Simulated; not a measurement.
# Substitutions in SiO2

Computed with DFT PBE, scalar-relativistic, plane waves, PAW. Run with 420 eV cutoff, 6×6×6 k-mesh, Gaussian smearing of 0.02 eV, no spin polarisation.

The relaxed crystal:

```
Si O
1.0
    -4.50526    4.50526    2.63651
     4.50526   -4.50526    2.63651
     4.50526    4.50526   -2.63651
Si O
4 8
Direct
  0.17693 0.17693 0.35386
  0.82307 0.17693 0.00000
  0.17693 0.82307 0.00000
  0.82307 0.82307 0.64614
  0.50000 0.50000 0.50000
  0.00000 0.50000 0.00000
  0.50000 0.00000 0.00000
  0.00000 0.00000 0.50000
  0.00000 0.20945 0.20945
  0.79055 0.00000 0.79055
  0.20945 0.00000 0.20945
  0.00000 0.79055 0.79055
```

Each substitution replaces an element on all its sites; cell and atoms are then relaxed within the symmetry of the start. The crystals needn't be the stable forms of their compositions. Lengths are those of the primitive cell. Mesh and smearing follow each crystal's size and gap, and all runs are without spin polarisation.

(1) Give the relaxed structure after Si→Zr.

(2) Give the relaxed structure after Si→Ti.

Answers

(1)
```
Zr O
1.0
    -5.47945    5.47945    3.22719
     5.47945   -5.47945    3.22719
     5.47945    5.47945   -3.22719
Zr O
4 8
Direct
  0.17747 0.17747 0.35494
  0.82253 0.17747 0.00000
  0.17747 0.82253 0.00000
  0.82253 0.82253 0.64506
  0.50000 0.50000 0.50000
  0.00000 0.50000 0.00000
  0.50000 0.00000 0.00000
  0.00000 0.00000 0.50000
  0.00000 0.20417 0.20417
  0.79583 0.00000 0.79583
  0.20417 0.00000 0.20417
  0.00000 0.79583 0.79583
```
Symmetry: I4/mmm, No. 139, tetragonal system. Conventional cell: a = 10.959 Å, b = 10.959 Å, c = 6.454 Å, α = 90.00°, β = 90.00°, γ = 90.00°. Zr (site symmetry m2m) has 4 O at 1.97 Å as nearest neighbours. O (site symmetry 2/m) is surrounded by 2 Zr at 1.97 Å. O (site symmetry m2m) has 2 Zr at 1.97 Å as nearest neighbours.

(2)
```
Ti O
1.0
    -5.06382    5.06382    2.97797
     5.06382   -5.06382    2.97797
     5.06382    5.06382   -2.97797
Ti O
4 8
Direct
  0.17728 0.17728 0.35457
  0.82272 0.17728 0.00000
  0.17728 0.82272 0.00000
  0.82272 0.82272 0.64543
  0.50000 0.50000 0.50000
  0.00000 0.50000 0.00000
  0.50000 0.00000 0.00000
  0.00000 0.00000 0.50000
  0.00000 0.20548 0.20548
  0.79452 0.00000 0.79452
  0.20548 0.00000 0.20548
  0.00000 0.79452 0.79452
```
Symmetry: I4/mmm, No. 139, tetragonal system. The conventional cell has a = 10.128 Å, b = 10.128 Å, c = 5.956 Å, α = 90.00°, β = 90.00°, γ = 90.00°. Ti (site symmetry m2m) has 4 O at 1.82 Å as nearest neighbours. O (site symmetry 2/m) is surrounded by 2 Ti at 1.82 Å. O (site symmetry m2m) has 2 Ti at 1.82 Å as nearest neighbours.

Timing: 5 of the runs behind this (inputs of 12 atoms) took 36 s to 2.5 min of wall time each (median 61 s), on 2 threads of Arm Neoverse V1 or Intel Xeon at 2.6 GHz (Ice Lake). Launch command: `dft run input.yaml --threads 2 --pin off --max-ram 5120MiB --backend cpu --events-out ev --progress --plain --runs-dir out`. The hosts were shared, and the program was a development build.
